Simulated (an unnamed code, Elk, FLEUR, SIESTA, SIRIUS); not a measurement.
# Bi2Te3: 6 runs at one level of theory

```xyz
5
Lattice="2.1930 1.2661 10.1657 -2.1930 1.2661 10.1657 0.0000 -2.5323 10.1657" Properties=species:S:1:pos:R:3 pbc="T T T"
Bi    0.0000    0.0000   18.2982
Bi    0.0000    0.0000   12.1988
Te    0.0000    0.0000   24.1079
Te    0.0000    0.0000    6.3891
Te    0.0000    0.0000    0.0000
```

Alike in all runs: task band structure; functional LDA; k mesh 7 × 7 × 7; occupations fermi-dirac, width 0.05 eV; no spin polarisation; no spin-orbit coupling. LDA stands for any of its common fits. Pressure is positive in compression and, in plane waves, holds the error of the finite cutoff, which the unnamed code's Pulay term estimates and takes out. Gaps are the smaller of the mesh's and the band path's.

```
                                                                                   program and potentials  plane-wave cutoff (eV)                                                    notes  band gap (eV)  pressure (GPa)  largest force (eV/Å)
                                                            SIRIUS, all-electron FP-LAPW, apw+lo standard                       -                                                        -           0.21               -                 0.185
SIESTA, files PseudoDojo sr-lda-0.4.1-standard, DZP (energy shift 0.003 Ry; two zetas on semicore shells)                       -  atomic basis; 15.6 valence electrons an atom on average           0.20           -0.96                 0.084
                                                                                 Elk, all-electron APW+lo                       -                                                        -           0.20               -                 0.145
                                                                               FLEUR, all-electron, FLAPW                       -                                                        -           0.21               -                     -
                                                                                     unnamed, JTH PAW LDA                    1800                 9.6 valence electrons an atom on average           0.20           -1.82                 0.176
                                                          unnamed, all-electron LAPW, scalar-relativistic                       -                                                        -           0.21           -1.74                 0.184
```

Force on atom 3 (Te), eV/Å:

```csv
program and potentials,x,y,z
"SIRIUS, all-electron FP-LAPW, apw+lo standard",0.000,0.000,-0.185
"SIESTA, files PseudoDojo sr-lda-0.4.1-standard, DZP (energy shift 0.003 Ry; two zetas on semicore shells)",0.000,0.000,0.030
"Elk, all-electron APW+lo",0.000,0.000,-0.145
"unnamed code, JTH PAW LDA",0.000,0.000,-0.176
"unnamed code, all-electron LAPW, scalar-relativistic",0.000,0.000,-0.184
```

The band gap spans 0.20 (unnamed code, JTH PAW LDA) to 0.21 eV (SIRIUS, all-electron FP-LAPW, apw+lo standard), with all-electron results at 0.20 to 0.21. The pressure spans -1.82 (unnamed code, JTH PAW LDA) to -0.96 GPa (SIESTA, files PseudoDojo sr-lda-0.4.1-standard, DZP (energy shift 0.003 Ry; two zetas on semicore shells)), with all-electron results at -1.74. Spin-orbit coupling, left out here, moves the band edges of heavy atoms. Rows in atomic bases carry the error of their basis and grid, which can be large.

The functional is the same throughout but for its coding, so the spread measures potentials, basis and numerics; runs on potential files found faulty are left out.

Wall time of the runs with 5 atoms in the input: LDA band structure in the unnamed code (2 runs), 30 s to 2.6 min each on 2 to 4 threads. The times give a sense of scale. The hosts were shared, so the times are rough. The unnamed code was a development build.
